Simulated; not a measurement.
What a strained VN layer does to its nuclei

Cell: a structure deposited in the COD, whose atoms a relaxation with PBE at fixed cell left in place.

```
V N
1.0
     0.00000    2.06400    2.06400
     2.06400    0.00000    2.06400
     2.06400    2.06400    0.00000
V N
1 1
Direct
  0.00000 0.00000 0.00000
  0.50000 0.50000 0.50000
```

Atoms are numbered from 1 in the order listed; like atoms form one site, named after its first atom.

All values are calculated (DFT, PBE, plane waves and PAW, scalar-relativistic, collinear spin, 420 eV cutoff, Γ-centred 19×19×19 k-points, Fermi–Dirac smearing 0.05 eV), not measured. Start moments as typed (μB): 2 on each V, none on the rest.

The cell is stretched along z (the third Cartesian axis of the run's cell), x and y held, and the ions relax again each time.

```
strain along z (%)  V: V along z (10²¹ V/m²)  N: V along z (10²¹ V/m²)
                -3                     -2.60                     -0.92
                -2                         ?                         ?
                -1                     -0.80                     -0.30
                 0                      0.00                      0.00
                +1                      0.75                      0.29
                +2                      1.46                      0.56
                +3                      2.14                      0.83
```

Task: Estimate the row at -2 % from the others.

Result: V: -1.67; N: -0.61. Worked for V: a straight line through the other 6 rows has a slope of 0.788 × 10²¹ V/m² per per cent of strain and gives -1.68 at -2 %, against -1.67 from the run; over all rows the step per per cent runs from 0.94 at the compressed end to 0.67 at the stretched end, so the response isn't a straight line. For ⁵¹V that is −0.99 MHz of C_Q per per cent. Worked for N: a straight line through the other 6 rows has a slope of 0.292 × 10²¹ V/m² per per cent of strain and gives -0.60 at -2 %, against -0.61 from the run, so the response is nearly linear here. For ¹⁴N that is 0.14 MHz of C_Q per per cent. Without strain V and N sit on a cubic site without a gradient, so the whole gradient comes from the strain.

The start moments die out, and the run ends without spin.

Cost: 7 timed runs behind this (inputs of 2 atoms) took 17 to 48 s of wall time each (median 41 s), on one thread of Intel Xeon Platinum 8259CL (Skylake/Cascade Lake). Launch command: `dft run input.yaml --threads 1 --pin off --max-ram 3072MiB --backend cpu --events-out ev --progress --plain --runs-dir out`. The hosts were shared, so the times are rough. The program was a development build.
